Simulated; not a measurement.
**Mg2Ge under changes of volume**

One of the cells (21.621 Å³/atom); the others are scaled copies at fixed shape and fractional positions:

```
Ge Mg
1.0
     0.00000    3.18900    3.18900
     3.18900    0.00000    3.18900
     3.18900    3.18900    0.00000
Ge Mg
1 2
Direct
  0.00000 0.00000 0.00000
  0.75000 0.75000 0.75000
  0.25000 0.25000 0.25000
```

- Program: an electronic-structure code
- Functional: PBE
- Potentials or basis: all-electron LAPW, scalar-relativistic
- Cutoff: 195 eV (chosen from the basis error)
- Basis error allowed: 0.001 eV/atom
- k mesh: 7 × 7 × 7
- Occupations: fermi-dirac, width 0.05 eV
- Spin: no spin polarisation

```csv
volume (Å³/atom),energy over the lowest point (meV/atom),pressure (GPa),gap on the mesh (eV)
20.324,?,?,?
20.756,13.08,3.4,0.25
21.188,5.59,2.2,0.26
21.621,1.33,1.0,0.28
22.053,0.00,0.0,0.30
22.486,1.31,-0.9,0.31
22.918,5.00,-1.8,0.32
```

Task: What does the run at 20.324 Å³/atom give?

Result: Energy over the lowest point 24.12 meV/atom; pressure 4.8 GPa; gap on the mesh 0.23 eV.

Worked out: A Birch-Murnaghan fit of order 3 (a polynomial in V^(-2/3)) to the other rows has its minimum at 22.05 Å³/atom with B0 = V·E''(V) = 50 GPa and B' = 4.2. It gives 24.16 meV/atom at 20.324 Å³/atom, against the run's 24.12, and -dE/dV = 4.8 GPa, against 4.8. A straight line through the other rows of the gap, of slope 0.75 eV per unit of ln V, extrapolates to 0.23 eV, against the run's 0.23.

Energies are extrapolated to zero smearing.

Caveats: an odd mesh through Γ misses points on the zone boundary, where band edges often lie. Spin-orbit coupling on Ge is left out.

Timing: 7 timed runs behind this (PBE single point; inputs of 3 atoms) needed 2 to 3.1 s of wall time each (median 2.1 s), on 2 threads of Intel Xeon Platinum 8488C (Sapphire Rapids). Launch command: `dft run input.yaml --threads 2 --pin off --max-ram 6144MiB --backend cpu --events-out ev --progress --plain --runs-dir out`. The hosts were shared with other jobs. The program was a development build.
